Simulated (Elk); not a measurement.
# CuPd (R-3m) in Elk: settings compared

One crystal, CuPd, is run at these levels: PBEsol, LDA; tasks: band structure.

All numbers are computed with Elk 11.2.3 (patched build); they aren't measurements. Logs are shortened: lines on timing, memory, paths and dates and some standing lists are left out, and cuts for length are marked.

### Step 1. The structure

It takes space group R-3m (No. 166, trigonal). The conventional cell has a = 2.709 Å, b = 2.709 Å, c = 12.657 Å, α = 90.00°, β = 90.00°, γ = 120.00°. Pd (site symmetry -3m) has 6 Cu at 2.63 Å and 6 Pd at 2.71 Å as nearest neighbours. Cu (site symmetry -3m) has 6 Pd at 2.63 Å and 6 Cu at 2.71 Å as nearest neighbours.

The cell comes from a database or a generator and needn't be the stable form of this composition.

### Step 2. Band structure, PBEsol

elk.in reads:

```
tasks
  0
  21

xctype
  22

rgkmax
  8.0

gmaxvr
  14.0

lmaxapw
  10

lmaxo
  10

nrmtscf
  1.5

nempty
  8

epspot
  1e-06

epsengy
  1e-05

maxscl
  120

stype
  3

swidth
  0.001837466

tforce
  .true.

plot1d
  3 80
  0.0 0.0 0.0
  0.5 0.0 0.0
  0.5 0.1895745457 -0.1895745457

sppath
  './'

avec
  2.55977879336 1.47788897535 7.97266910531
  -2.55977879336 1.47788897535 7.97266910531
  0.00000000000 -2.95577795089 7.97266910531

atoms
  2
  'Pd.in'
  1
  0.5000000000 0.5000000000 0.5000000000   0.000 0.000 0.000
  'Cu.in'
  1
  0.0000000000 0.0000000000 0.0000000000   0.000 0.000 0.000

ngridk
  11 11 11
```

Pd.in reads:

```
 'Pd'                                       : spsymb
 'palladium'                                : spname
  -46.0000                                  : spzn
   193991.7927                              : spmass
  0.294884E-06    2.4000    40.2224    500    : rminsp, rmt, rmaxsp, nrmt
  14                                        : nstsp
   1   0   1   2.00000  T                   : nsp, lsp, ksp, occsp, spcore
   2   0   1   2.00000  T
   2   1   1   2.00000  T
   2   1   2   4.00000  T
   3   0   1   2.00000  T
   3   1   1   2.00000  T
   3   1   2   4.00000  T
   3   2   2   4.00000  T
   3   2   3   6.00000  T
   4   0   1   2.00000  F
   4   1   1   2.00000  F
   4   1   2   4.00000  F
   4   2   2   4.00000  F
   4   2   3   6.00000  F
   1                                        : apword
    0.1500   0  F                           : apwe0, apwdm, apwve
   0                                        : nlx
   6                                        : nlorb
   0   2                                    : lorbl, lorbord
    0.1500   0  F                           : lorbe0, lorbdm, lorbve
    0.1500   1  F
   1   2                                    : lorbl, lorbord
    0.1500   0  F                           : lorbe0, lorbdm, lorbve
    0.1500   1  F
   2   2                                    : lorbl, lorbord
    0.1500   0  F                           : lorbe0, lorbdm, lorbve
    0.1500   1  F
   0   2                                    : lorbl, lorbord
    0.1500   0  F                           : lorbe0, lorbdm, lorbve
   -3.1379   0  T
   1   2                                    : lorbl, lorbord
    0.1500   0  F                           : lorbe0, lorbdm, lorbve
   -1.8352   0  T
   2   2                                    : lorbl, lorbord
    0.1500   0  F                           : lorbe0, lorbdm, lorbve
   -0.1522   0  T
```

Cu.in reads:

```
 'Cu'                                       : spsymb
 'copper'                                   : spname
  -29.0000                                  : spzn
   115837.2717                              : spmass
  0.371391E-06    2.2100    42.9740    500    : rminsp, rmt, rmaxsp, nrmt
  10                                        : nstsp
   1   0   1   2.00000  T                   : nsp, lsp, ksp, occsp, spcore
   2   0   1   2.00000  T
   2   1   1   2.00000  T
   2   1   2   4.00000  T
   3   0   1   2.00000  T
   3   1   1   2.00000  F
   3   1   2   4.00000  F
   3   2   2   4.00000  F
   3   2   3   6.00000  F
   4   0   1   1.00000  F
   1                                        : apword
    0.1500   0  F                           : apwe0, apwdm, apwve
   0                                        : nlx
   5                                        : nlorb
   0   2                                    : lorbl, lorbord
    0.1500   0  F                           : lorbe0, lorbdm, lorbve
    0.1500   1  F
   1   2                                    : lorbl, lorbord
    0.1500   0  F                           : lorbe0, lorbdm, lorbve
    0.1500   1  F
   2   2                                    : lorbl, lorbord
    0.1500   0  F                           : lorbe0, lorbdm, lorbve
    0.1500   1  F
   1   2                                    : lorbl, lorbord
    0.1500   0  F                           : lorbe0, lorbdm, lorbve
   -2.6152   0  T
   2   2                                    : lorbl, lorbord
    0.1500   0  F                           : lorbe0, lorbdm, lorbve
   -0.1918   0  T
```

Potentials or basis: APW+lo.

Started as:

```sh
$ OMP_NUM_THREADS=2 elk
```

INFO.OUT:

```text
┌─────────────────────────┐
│ Elk code version 11.2.3 │
└─────────────────────────┘

All units are atomic (Hartree, Bohr, etc.)

┌─────────────────────────────────────────────────┐
│ Ground-state run starting from atomic densities │
└─────────────────────────────────────────────────┘

Lattice vectors :
   2.559778793       1.477888975       7.972669105
  -2.559778793       1.477888975       7.972669105
   0.000000000      -2.955777951       7.972669105

Reciprocal lattice vectors :
   1.227290679      0.7085766039      0.2626968553
  -1.227290679      0.7085766039      0.2626968553
 -0.1355035651E-16  -1.417153208      0.2626968553

Unit cell volume      :    180.9669373
Brillouin zone volume :    1.370693549

Muffin-tin inner radius fraction :   0.1000000000E-01

Nuclei treated as point charges

Species : 1 (Pd)
 parameters loaded from : Pd.in
 name : palladium
 nuclear charge    :   -46.00000000
 electronic charge :    46.00000000
 atomic mass :    193991.7927
 muffin-tin radius :    2.400000000
 number of radial points in muffin-tin :    749
 inner part over the whole radius :   0.9805818681E-02
 number on inner part of muffin-tin    :    537
 approximate nuclear radius :   0.8586907259E-04
 number of mesh points to nuclear radius :    280
 atomic positions (lattice), magnetic fields (Cartesian) :
  1 :   0.00000000  0.00000000  0.00000000    0.00000000  0.00000000  0.00000000

Species : 2 (Cu)
 parameters loaded from : Cu.in
 name : copper
 nuclear charge    :   -29.00000000
 electronic charge :    29.00000000
 atomic mass :    115837.2717
 muffin-tin radius :    2.210000000
 number of radial points in muffin-tin :    749
 inner part over the whole radius :   0.9836935070E-02
 number on inner part of muffin-tin    :    533
 approximate nuclear radius :   0.7406004541E-04
 number of mesh points to nuclear radius :    267
 atomic positions (lattice), magnetic fields (Cartesian) :
  1 :   0.50000000  0.50000000  0.50000000    0.00000000  0.00000000  0.00000000

Total number of atoms per unit cell :    2
Total muffin-tin volume :    103.1190550
 ratio of muffin-tin to unit cell volume :   0.5698226239

Spin treatment :
 spin-unpolarised

Number of Bravais lattice symmetries :   12
Number of crystal symmetries         :   12
Crystal has inversion symmetry
Real symmetric eigensolver will be used

k-point grid :     11    11    11
k-point offset :    0.000000000       0.000000000       0.000000000
k-point set is reduced with full crystal symmetry group
Total number of k-points :      146

Muffin-tin radius times maximum |G+k| :    8.000000000
 using average radius
Maximum |G+k| for APW functions       :    3.470715835
Maximum (1/2)|G+k|²                   :    6.022934204
Maximum |G| for potential and density :    14.00000000
Constant for pseudocharge density :    8
 order of it for each species :   15  15
 order of it for pair densities of each species (exact exchange by exxq0 0: 19) :   14  12
Radial integration step length :    1

G-vector grid sizes :     40    40    40
Number of G-vectors :     8393

Maximum angular momentum used for
 APW functions            :   10
 outer part of muffin-tin :   10
 inner part of muffin-tin :    2

Total nuclear charge    :   -75.00000000
Total core charge       :    40.00000000
Total valence charge    :    35.00000000
Total excess charge     :    0.000000000
Total electronic charge :    75.00000000

Effective Wigner radius, rₛ :   0.8320506953

Number of empty states         :     16
Total number of valence states :     34
Total number of core states    :     40

Third-order local-orbitals added for an l without core states : T
Total number of local-orbitals :     40

Exchange-correlation functional :     22     0     0
 PBEsol, Phys. Rev. Lett. 100, 136406 (2008)
 gradient requirement :    1
 generalised gradient approximation (GGA)

Smearing type :    3
[... 16 lines left out ...]

Energies :
 Fermi                       :     0.21485562012777
 sum of occupied eigenvalues :     -3963.3496550112
 electron kinetic            :      6934.1884169298
 core electron kinetic       :      6591.5270307031
 Coulomb                     :     -13425.845190585
 Coulomb potential           :     -10647.791598899
 nuclear-nuclear             :     -923.75944429825
 electron-nuclear            :     -14385.639693068
 Madelung                    :     -8101.9493911351
 xc potential                :     -249.74647304185
 exchange                    :     -202.47337388162
 correlation                 :     -4.3742632863364
 electron entropic           :    -0.49479217964842E-03
 total energy                :     -6698.5049056150

Density of states at Fermi energy :    44.48755298
 (states/Hartree/unit cell)

Estimated indirect band gap :   0.1864272004E-03
 from k-point 123 to k-point 71
Estimated direct band gap   :   0.7529540432E-02
 at k-point 135

Charges :
 core                        :    40.00000000
 valence                     :    35.00000000
 interstitial                :    3.170078621
 muffin-tins (core leakage)
  species : 1 (Pd)
   atom 1                    :    43.98288195     ( -0.2296338085E-05)
  species : 2 (Cu)
   atom 1                    :    27.84703943     (  0.5075787443E-03)
 total in muffin-tins        :    71.82992138
 total calculated charge     :    74.99950510
 total charge                :    75.00000000
 error                       :   0.4948980200E-03

┌─────────────────┐
│ Loop number : 2 │
└─────────────────┘

Energies :
 Fermi                       :     0.21341724252634
 sum of occupied eigenvalues :     -3963.5383595610
 electron kinetic            :      6934.9281249133
 core electron kinetic       :      6591.7665384117
 Coulomb                     :     -13426.354388969
 Coulomb potential           :     -10647.394921395
 nuclear-nuclear             :     -923.75944429825
 electron-nuclear            :     -14387.075169808
 Madelung                    :     -8102.6569282710
 xc potential                :     -251.07156307910
 exchange                    :     -202.50928986497
 correlation                 :     -4.3744120589502
 electron entropic           :    -0.49329022958641E-03
 total energy                :     -6698.3104592695

Density of states at Fermi energy :    44.39779529
 (states/Hartree/unit cell)

Estimated indirect band gap :   0.5371894987E-03
 from k-point 71 to k-point 91
Estimated direct band gap   :   0.8288541517E-02
 at k-point 135

Charges :
 core                        :    40.00000000
 valence                     :    35.00000000
 interstitial                :    3.150231167
 muffin-tins (core leakage)
  species : 1 (Pd)
   atom 1                    :    44.01381316     ( -0.2296437607E-05)
  species : 2 (Cu)
   atom 1                    :    27.83595568     (  0.5062425167E-03)
 total in muffin-tins        :    71.84976883
 total calculated charge     :    74.99950641
 total charge                :    75.00000000
 error                       :   0.4935906574E-03

RMS change in Kohn-Sham potential (target) :   0.2571476021     (  0.1000000000E-05)
Absolute change in total energy (target)   :   0.1944463455     (  0.1000000000E-04)

[... 14 loops left out; their totals and residuals stand in TOTENERGY.OUT and RMSDVS.OUT ...]

┌──────────────────┐
│ Loop number : 17 │
└──────────────────┘

Energies :
 Fermi                       :     0.29294064389078
 sum of occupied eigenvalues :     -3959.2716269394
 electron kinetic            :      6949.2018589040
 core electron kinetic       :      6591.5561507880
 Coulomb                     :     -13439.512787312
 Coulomb potential           :     -10635.324429062
 nuclear-nuclear             :     -923.75944429825
 electron-nuclear            :     -14425.982393518
 Madelung                    :     -8121.8505727816
 xc potential                :     -273.14905678169
 exchange                    :     -203.62202978295
 correlation                 :     -4.3796560444273
 electron entropic           :    -0.22871118270120E-03
 total energy                :     -6698.3128429469

Density of states at Fermi energy :    19.19623628
 (states/Hartree/unit cell)

Estimated indirect band gap :   0.3155119400E-02
 from k-point 134 to k-point 95
Estimated direct band gap   :   0.8832195058E-02
 at k-point 35

Charges :
 core                        :    40.00000000
 valence                     :    35.00000000
 interstitial                :    2.564494925
 muffin-tins (core leakage)
  species : 1 (Pd)
   atom 1                    :    44.64164326     ( -0.2298266050E-05)
  species : 2 (Cu)
   atom 1                    :    27.79386181     (  0.4615887162E-03)
 total in muffin-tins        :    72.43550508
 total calculated charge     :    74.99955019
 total charge                :    75.00000000
 error                       :   0.4498058727E-03

RMS change in Kohn-Sham potential (target) :   0.6290642421E-07 (  0.1000000000E-05)
Absolute change in total energy (target)   :   0.8985452951E-05 (  0.1000000000E-04)

Convergence targets achieved

┌──────────────────┐
│ Loop number : 18 │
└──────────────────┘

Energies :
 Fermi                       :     0.29294068907223
 sum of occupied eigenvalues :     -3959.2716229881
 electron kinetic            :      6949.2018635361
 core electron kinetic       :      6591.5561521674
 Coulomb                     :     -13439.512787792
 Coulomb potential           :     -10635.324429841
 nuclear-nuclear             :     -923.75944429825
 electron-nuclear            :     -14425.982393847
 Madelung                    :     -8121.8505728718
 xc potential                :     -273.14905668292
 exchange                    :     -203.62202973972
 correlation                 :     -4.3796560398587
 electron entropic           :    -0.22871126789653E-03
 total energy                :     -6698.3128387472

Density of states at Fermi energy :    19.19624542
 (states/Hartree/unit cell)

Estimated indirect band gap :   0.3155123457E-02
 from k-point 134 to k-point 95
Estimated direct band gap   :   0.8832180792E-02
 at k-point 35

Charges :
 core                        :    40.00000000
 valence                     :    35.00000000
 interstitial                :    2.564494855
 muffin-tins (core leakage)
  species : 1 (Pd)
   atom 1                    :    44.64164335     ( -0.2298266200E-05)
  species : 2 (Cu)
   atom 1                    :    27.79386180     (  0.4615887105E-03)
 total in muffin-tins        :    72.43550514
 total calculated charge     :    74.99955019
 total charge                :    75.00000000
 error                       :   0.4498058676E-03

┌──────────────────────────────┐
│ Self-consistent loop stopped │
└──────────────────────────────┘

Warning : core states of species 2 leak from the muffin-tin :   0.4615887105E-03

Wrote STATE.OUT

Warning : forces can be off the total's slope at a low rgkmax or by a GGA

Forces :
 species :    1 (Pd)
  atom :    1
   Hellmann-Feynman          :     0.00000000    0.00000000    0.00000000
   IBS                       :     0.00000000    0.00000000   -0.00000000
   total force               :     0.00000000    0.00000000   -0.00000000
   total magnitude           :     0.00000000
 species :    2 (Cu)
  atom :    1
   Hellmann-Feynman          :     0.00000000    0.00000000    0.00000000
   IBS                       :    -0.00000000    0.00000000   -0.00000000
   total force               :     0.00000000    0.00000000    0.00000000
   total magnitude           :     0.00000000
```

It took 80 s on 2 threads of Arm Neoverse V2, shared host; peak memory 0.13 GiB.

Results:

```
Free energy                          : -182270.3779 eV
Band gap along the path              : none (metal or under the smearing width)
Density of states at the Fermi level : 0.71 states/eV per cell
```

Levels at the corners of the path, in eV from the Fermi level:
```
point  band 15  band 16  band 17  band 18  band 19  band 20
    Γ    -1.47    -1.47    -0.39    -0.39     0.61     6.51
    L    -1.66    -1.14     0.14     1.56     3.20     7.34
   B1    -1.51    -0.96    -0.49     4.03     5.08     5.86
```

Caveat: some core charge leaks from the spheres.

### Step 3. Band structure, LDA

Changes to elk.in since step 2:

```diff
@@ -5,3 +5,3 @@
 xctype
-  22
+  3
```

Pd.in is that of step 2.

Cu.in is that of step 2.

Potentials or basis: APW+lo.

Started as:

```sh
$ OMP_NUM_THREADS=2 elk
```

Wall time 87 s (2 threads of Arm Neoverse V2, shared host); peak memory 0.13 GiB.

The run converged. Its results:

```
Free energy                          : -182175.3845 eV
Band gap along the path              : none (metal or under the smearing width)
Density of states at the Fermi level : 0.70 states/eV per cell
```

Levels at the corners of the path, in eV from the Fermi level:
| point | band 15 | band 16 | band 17 | band 18 | band 19 | band 20 |
| --- | --- | --- | --- | --- | --- | --- |
| Γ | -1.50 | -1.50 | -0.39 | -0.39 | 0.65 | 6.48 |
| L | -1.65 | -1.18 | 0.15 | 1.54 | 3.22 | 7.33 |
| B1 | -1.53 | -0.99 | -0.50 | 4.06 | 5.10 | 5.82 |

Caveat: some core charge leaks from the spheres.

### Step 4. The reference run

An earlier run on the cell as given: functional PBEsol; potentials or basis APW+lo converged; rgkmax 10; k mesh 11 × 11 × 11; occupations fermi-dirac, width 0.05 eV; no spin polarisation.

- Band gap on the k mesh: none (metal or under the smearing width)
- Density of states at the Fermi level: 0.70 states/eV per cell
